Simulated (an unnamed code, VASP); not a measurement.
## BP: VASP beside the unnamed code

```
B P
1.0
     3.70240    0.00000    0.00000
    -1.85120    3.20637    0.00000
     0.00000    0.00000    6.07574
B P
2 2
Direct
  0.66667 0.33333 0.50020
  0.33333 0.66667 0.00020
  0.66667 0.33333 0.87480
  0.33333 0.66667 0.37480
```

Alike in both runs: task single point; functional PBE; k mesh 6 × 6 × 4; occupations gaussian, width 0.1 eV; no spin polarisation.

|  | VASP | unnamed code |
| --- | --- | --- |
| version | VASP 6.6.1 | unnamed code |
| potentials or method | VASP PAW PBE potentials, release 64 (B, P) | scalar-relativistic, plane waves, PAW |
| plane-wave cutoff (eV) | 520 | 420 |
| valence electrons in the cell | 16 | 16 |

The unnamed code gave:

| Quantity | Value |
| --- | --- |
| gap on the k mesh at the Fermi level (eV) | 1.19 |
| least direct gap on the mesh (eV) | 1.19 |
| pressure (GPa) | -29.1 |
| largest component of the traceless stress (GPa) | 0.70 |
| rms of the force components (eV/Å) | 0.043 |

Estimate VASP's values.

gap on the k mesh at the Fermi level (eV): 1.19; least direct gap on the mesh (eV): 1.19; pressure (GPa): -29.2; largest component of the traceless stress (GPa): 0.70; rms of the force components (eV/Å): 0.043.

Atom by atom the forces differ by 0.000 eV/Å (rms over components).

Caveats: so large a pressure means that the cell lies far from this level's equilibrium, or that cutoff or potentials fall short (VASP). A k mesh can miss the band edges.

Time and hardware:

- unnamed code: 2.4 s of wall time on 1 thread (processor not recorded), started by `dft run input.yaml --threads 1 --pin off --max-ram 1331MiB --backend cpu --events-out ev --progress --plain --runs-dir out`.

Each run was timed once on a host shared with other jobs, which can slow it. A time includes anything else that the run computed. The unnamed code was a development build.
